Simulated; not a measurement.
**MoS2: from supercell energies to defect levels (S on the Mo site)**

All numbers below come from DFT PBE+D3(BJ), scalar-relativistic, plane waves, PAW. Settings: 420 eV cutoff, 3×3×2 k-mesh, shifted by half a step, Gaussian smearing of 0.01 eV, collinear spin in charge +1, -1 alone.

Host crystal, relaxed:

```
Mo S
1.0
     3.14928    0.00000    0.00000
    -1.57464    2.72735    0.00000
     0.00000    0.00000   12.09283
Mo S
2 4
Direct
  0.66667 0.33333 0.25000
  0.33333 0.66667 0.75000
  0.33333 0.66667 0.37949
  0.66667 0.33333 0.87949
  0.33333 0.66667 0.12051
  0.66667 0.33333 0.62051
```

The S on the Mo site was set at (0.667, 0.333, 0.250) of the host cell, in a supercell of 24 sites (415 Å³), relaxed at fixed cell in each charge q. The host's Kohn–Sham gap is 0.77 eV and its static dielectric constant 12.9 (mean). For each charge: the supercell's free energy over the neutral one with q electrons exchanged at the valence band top, F(q) − F(0) + qE_v; the image-charge term; and the term that aligns the potential far from the defect with the host's.

| q | F(q) − F(0) + qE_v (eV) | image charge (eV) | alignment (eV) |
| --- | --- | --- | --- |
| +1 | 0.845 | 0.084 | -0.536 |
| 0 | 0.000 | 0.000 | 0.000 |
| -1 | -0.224 | 0.084 | 0.406 |

**Question.** Add the terms and find the levels between neighbouring charges, ε(q/q′) = [A(q′) − A(q)]/(q − q′), with and without the two corrections.

**Answer.** A(q): 0.394 eV for +1, 0.000 eV for 0, 0.265 eV for -1.
```
 level corrected (eV over E_v) uncorrected (eV)
(+1/0)                    -0.39             -0.85
(0/-1)                     0.27             -0.22
```

As a check, a point charge in a simple cubic cell of this volume has q²αe²/(2εL) = 0.212 q² eV (e² = 14.40 eV Å, α = 2.837, L = 7.46 Å); the shape of the real cell and the anisotropy of ε can change it somewhat. The term grows as q², so it pushes donor levels down and acceptor levels up. The program doubts the alignment for q = +1, -1, so levels beside it are uncertain by about that term.

**Question.** Which of these charges is lowest with the Fermi level at the valence band top, at mid-gap and at the conduction band bottom?

**Answer.** The line A(q) + qE_F that lies lowest gives the charge: 0 at E_F = 0.00 eV, -1 at E_F = 0.39 eV, -1 at E_F = 0.77 eV. (+1/0) falls outside this Kohn–Sham gap, so the change of charge isn't reached within it; the real gap is usually wider and may hold a localised level, while a level that comes from a carrier in the host's bands only marks the band edge and moves with it. In charge +1, -1 the cell has partly filled levels, from a carrier spread over the host's bands, a defect level that the small cell broadens into a band, or a degenerate defect level that the symmetric start can't split, so the levels beside it are doubtful. In charge +1 the extra carrier may sit in the host's bands, sampled away from their edge; a term of -0.39 eV would put the level beside it at that edge (it also undoes corrections that don't apply to a spread carrier) and isn't included above. Without the alignment that the program doubts, the level (0/-1) would lie at -0.14 eV, outside the gap, so these runs don't decide whether the defect changes charge there. Charges beyond those computed could lie lower near the band edges.

**Question.** The neutral defect forms at 6.71 eV with atoms taken from and returned to the elements. What are the formation energies at those three Fermi levels, and what share of sites would hold the defect at 1200 K with E_F at mid-gap, if the host still stood at that temperature?

**Answer.** E_f = E_f(0) + A(q) + qE_F = 6.71, 6.59, 6.20 eV. In the dilute limit the share is exp(−E_f/k_BT) = exp(−6.589/0.1034) = 2.1×10⁻²⁸, leaving out degeneracy and vibrational entropy. Both elements stand at their elemental potentials, a limit that the host or competing compounds often put out of reach. The small cell and the narrow Kohn–Sham gap leave errors of tenths of an eV or more, which change the share by orders of magnitude.

The clearest result is the high cost of the neutral antisite, 6.71 eV, which makes it a very rare defect in equilibrium under the chosen elemental potentials. The chemistry accounts for this: molybdenum binds its sulfur neighbours through polar covalent bonds with strong metal d character, whereas a sulfur atom in its place has no valence d shell to replace them and faces other electron-rich sulfur atoms. Some S–S bonding probably recovers part of the loss, and its antibonding states could accept an electron. That would fit an acceptor, but the computed charge states don't establish one, nor do they show a donor level in the gap.

The cost also depends on the growth conditions. In equilibrium with MoS2 and elemental sulfur, the molybdenum potential lies below that of the metal by the compound's formation enthalpy, which lowers the antisite's formation energy by the same amount. Sulfur-rich growth therefore favours this defect over molybdenum-rich growth, though the calculation doesn't show whether it would outnumber competing defects such as vacancies.

Wall times with 24 atoms in the input, where recorded: PBE+D3(BJ) single point, 2.7 s on 4 threads of AMD EPYC 7B13 (Zen 3); PBE+D3(BJ) relaxation (3 runs), 19 to 46 s each on 4 threads of AMD EPYC 7R43 (Zen 3). Launch command: `dft run input.yaml --threads 4 --pin off --max-ram 10240MiB --backend cpu --events-out ev --progress --plain --runs-dir out`. Each time covers all that its run computed. The machines were shared with other jobs. The program was a development build.
